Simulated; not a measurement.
**Bands of LaSe**

```
La Se
1.0
     0.00000    3.05145    3.05145
     3.05145    0.00000    3.05145
     3.05145    3.05145    0.00000
La Se
1 1
Direct
  0.00000 0.00000 0.00000
  0.50000 0.50000 0.50000
```

Atoms are numbered in the order listed.

Conventional cell: a = 6.103 Å, b = 6.103 Å, c = 6.103 Å, α = 90.00°, β = 90.00°, γ = 90.00°. Around La (atom 1) lie 6 Se at 3.05 Å. Se (atom 2) is surrounded by 6 La at 3.05 Å.

The cell is the one relaxed in the Materials Project (mp-1161), not relaxed further here; entries there can be hypothetical.

No spin–orbit coupling, which matters for the heavy atoms here.

Method: DFT, PBE, all-electron LAPW, scalar-relativistic.

Sampling and basis: a Γ-centred 12×12×12 k mesh, Fermi–Dirac smearing of 0.08 eV, basis error target 0.5 meV/atom, no spin polarisation.

Points in fractions of the reciprocal vectors of this cell: Γ (0, 0, 0), X (0.5, 0, 0.5), U (0.625, 0.25, 0.625), K (0.375, 0.375, 0.75), L (0.5, 0.5, 0.5), W (0.5, 0.25, 0.75). The path joins them by straight lines in the order Γ–X–U–K–Γ–L–W–X; legs that retrace an earlier one aren't tabulated. Energies are in eV from the Fermi level.

Task: Metal or insulator at this level of theory?

Result: No gap opens: metallic or semimetallic.

Task: Tabulate bands 23 to 30, counted from the lowest band of the run, along the path.

Result: 
```tsv
k (1/Å)	point	band 23	band 24	band 25	band 26	band 27	band 28	band 29	band 30
0.00	Γ	-14.11	-2.95	-2.95	-2.95	0.13	0.13	0.13	1.00
0.21		-13.94	-3.68	-3.04	-3.04	-0.19	0.45	0.45	1.05
0.41		-13.66	-4.56	-3.17	-3.17	-0.76	1.05	1.05	1.18
0.62		-13.62	-4.67	-3.21	-3.21	-1.26	1.30	1.30	1.36
0.82		-13.82	-4.13	-3.17	-3.17	-1.60	1.36	1.37	1.46
1.03	X	-13.94	-3.76	-3.15	-3.15	-1.71	1.39	1.39	1.49
1.10		-13.92	-3.76	-3.23	-3.18	-1.64	1.38	1.39	1.49
1.18		-13.87	-3.76	-3.44	-3.29	-1.44	1.37	1.38	1.48
1.25		-13.78	-3.77	-3.71	-3.44	-1.16	1.34	1.37	1.47
1.32		-13.67	-4.00	-3.78	-3.62	-0.82	1.29	1.34	1.46
1.39	U	-13.55	-4.30	-3.80	-3.78	-0.44	1.23	1.31	1.45
1.52		-13.49	-4.46	-3.86	-3.80	-0.14	1.07	1.35	1.44
1.65		-13.44	-4.59	-3.87	-3.82	0.30	0.74	1.40	1.43
1.77		-13.44	-4.59	-3.87	-3.82	0.30	0.74	1.40	1.43
1.90		-13.49	-4.46	-3.86	-3.80	-0.14	1.07	1.35	1.44
2.02	K	-13.55	-4.30	-3.80	-3.78	-0.44	1.23	1.31	1.45
2.24		-13.26	-4.96	-4.22	-3.75	0.75	0.90	1.16	1.40
2.46		-13.23	-5.06	-4.29	-3.61	0.45	0.89	1.25	1.32
2.68		-13.51	-4.52	-3.95	-3.34	0.10	0.53	1.08	1.20
2.90		-13.91	-3.57	-3.33	-3.06	0.04	0.24	0.47	1.06
3.12	Γ	-14.11	-2.95	-2.95	-2.95	0.13	0.13	0.13	1.00
3.29		-13.97	-3.34	-3.16	-3.16	0.10	0.26	0.26	1.19
3.47		-13.63	-4.12	-3.61	-3.61	0.12	0.60	0.60	1.41
3.65		-13.26	-4.87	-4.03	-4.03	0.34	0.98	0.98	1.49
3.83		-12.98	-5.39	-4.32	-4.32	0.71	1.20	1.20	1.52
4.01	L	-12.88	-5.57	-4.43	-4.43	0.91	1.26	1.26	1.53
4.15		-12.94	-5.46	-4.38	-4.35	0.87	1.20	1.26	1.51
4.30		-13.11	-5.17	-4.24	-4.17	0.74	1.01	1.29	1.46
4.44		-13.31	-4.82	-4.04	-3.96	0.58	0.74	1.36	1.43
4.59		-13.47	-4.56	-3.82	-3.79	0.47	0.52	1.42	1.43
4.74	W	-13.53	-4.47	-3.73	-3.73	0.44	0.44	1.44	1.44
4.84		-13.57	-4.36	-3.76	-3.65	-0.11	0.88	1.43	1.46
4.94		-13.67	-4.06	-3.77	-3.53	-0.67	1.16	1.41	1.47
5.04		-13.80	-3.77	-3.66	-3.38	-1.18	1.30	1.40	1.48
5.15		-13.90	-3.76	-3.30	-3.22	-1.56	1.37	1.39	1.49
5.25	X	-13.94	-3.76	-3.15	-3.15	-1.71	1.39	1.39	1.49
```

Timing: the run behind this (2 atoms in its input) needed 24 s of wall time on one thread (processor not recorded). The program was a development build.
